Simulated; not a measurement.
Runs of the program on Ti. It takes space group Fm-3m (No. 225, cubic). Conventional cell: a = 4.060 Å, b = 4.060 Å, c = 4.060 Å, α = 90.00°, β = 90.00°, γ = 90.00°. Around Ti (site symmetry m-3m) lie 12 Ti at 2.87 Å. This isn't the form of Ti at room conditions, which is hcp.

```csv
task,level,potentials or basis,spin,U,cell,k mesh,cutoff (eV),smearing,start of the occupations,double counting,hubbard projectors,optics k mesh,broadening,basis error allowed,gap on the mesh (eV),pressure (GPa)
band structure,PBEsol+D3(BJ)+ATM,all-electron PAW datasets made for the crystal,"collinear, ferromagnetic start",-,as given,11 × 11 × 11,220,gaussian 0.1 eV,-,-,-,-,-,-,-,(a)
optical spectrum,r2SCAN+D4+U,"all-electron LAPW, scalar-relativistic",off,Ti d U = 4.5 eV,as given,11 × 11 × 11,242,methfessel-paxton 0.025 eV,auto,fll,ortho-atomic,16 × 16 × 16,0.1 eV,0.0005 eV/atom,none,-
single point,PBE,"all-electron LAPW, scalar-relativistic",off,-,as given,8 × 8 × 8,198,fermi-dirac 0.02 eV,-,-,-,-,-,0.003 eV/atom,none,4.4
single point,PBEsol+D3(BJ)+ATM+U,"all-electron LAPW, scalar-relativistic",off,Ti d U = 8 eV,volume scaled by 1.08,11 × 11 × 11,213,tetrahedron,auto,fll,ortho-atomic,-,-,0.001 eV/atom,none,13.9
projected density of states,RPBE+D3(BJ)+U,"all-electron LAPW, scalar-relativistic",off,Ti d U = 5 eV,volume scaled by 1.08,11 × 11 × 11,197,fermi-dirac 0.025 eV,auto,amf,ortho-atomic,-,-,0.002 eV/atom,-,-33.5
```

Task: Estimate the missing entries.

Result: (a) -5.5.

Caveats: pairwise dispersion overbinds metals, which lowers pressure and volume (some runs); U is the effective U less J, on atomic orbitals that reach past the spheres (some runs); U without spin polarisation on a metal has little footing (some runs); the U is typed as a test and isn't derived for this compound (some runs); the starting moments weren't kept (some runs); local fields are left out (some runs); spectra need much finer meshes, so this one isn't converged (some runs).

A gap of «none» marks a metal or a gap under the smearing width.

Timing: 5 timed runs behind this took 2.3 to 35 s of wall time each (median 7.4 s), on one thread of Intel Xeon Platinum 8488C (Sapphire Rapids). Of these: PBE single point, 2.3 s. Launch command: `dft run input.yaml --threads 1 --pin off --max-ram 2560MiB --backend cpu --events-out ev --progress --plain --runs-dir out`. The hosts were shared, and the program was a development build.
